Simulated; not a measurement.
**Na-23 NMR of the central transition in NaScSi2O6**

Cell: a Materials Project structure (computed, not necessarily an observed phase), atoms as given.

Space group C2/c (No. 15); a = 9.9986, b = 9.1545, c = 5.4213 Å, β = 107.61°.

| site | Wyckoff | site symmetry | x | y | z |
| --- | --- | --- | --- | --- | --- |
| Na | 4e | 2 | 0.5000 | 0.8003 | 0.2500 |
| Sc | 4e | 2 | 0.5000 | 0.3944 | 0.2500 |
| Si | 8f | 1 | 0.7096 | 0.0867 | 0.2552 |
| O9 | 8f | 1 | 0.6508 | 0.0040 | 0.4758 |
| O13 | 8f | 1 | 0.6396 | 0.2468 | 0.1960 |
| O17 | 8f | 1 | 0.8818 | 0.9212 | 0.8545 |

One atom of each set is listed; the run and its k-mesh use a cell of 20 atoms with edges of 6.78, 6.78, 5.42 Å.

Level of theory: DFT, PBE, plane waves and PAW, scalar-relativistic, 420 eV cutoff, Γ-centred 3×3×4 k-points, Fermi–Dirac smearing 0.02 eV.

Na-23 has I = 3/2 and Q = 104.0 mb (Pyykkö 2018); at 7.05 T its Larmor frequency is ν₀ = 79.4 MHz. Only the quadrupole interaction is simulated: positions count from each site's isotropic chemical shift, and J coupling is left out, as are shift anisotropy and dipolar coupling, which fast spinning averages.

Question: What does the Na-23 spectrum (fast magic-angle spinning) show for each site?

Answer: 

```
site         first shell  C_Q (MHz)     η  P_Q (MHz)  δ_QIS (ppm)  breadth (kHz)
  Na  6 O at 2.44–2.50 Å       3.11  0.41       3.20        -40.5           7.46
```

δ_QIS = −(ν_Q²/30ν₀²)[I(I+1) − 3/4](1 + η²/3) × 10⁶ ppm with ν_Q = 3|C_Q|/[2I(2I−1)]; it falls as 1/B₀² in ppm, and the breadth as 1/B₀ in kHz.

The run behind this (20 atoms in its input) took 34 s on one thread of Arm Neoverse V1. Launch command: `dft run input.yaml --threads 1 --pin off --max-ram 2560MiB --backend cpu --events-out ev --progress --plain --runs-dir out`. The host was shared, and the program was a development build.
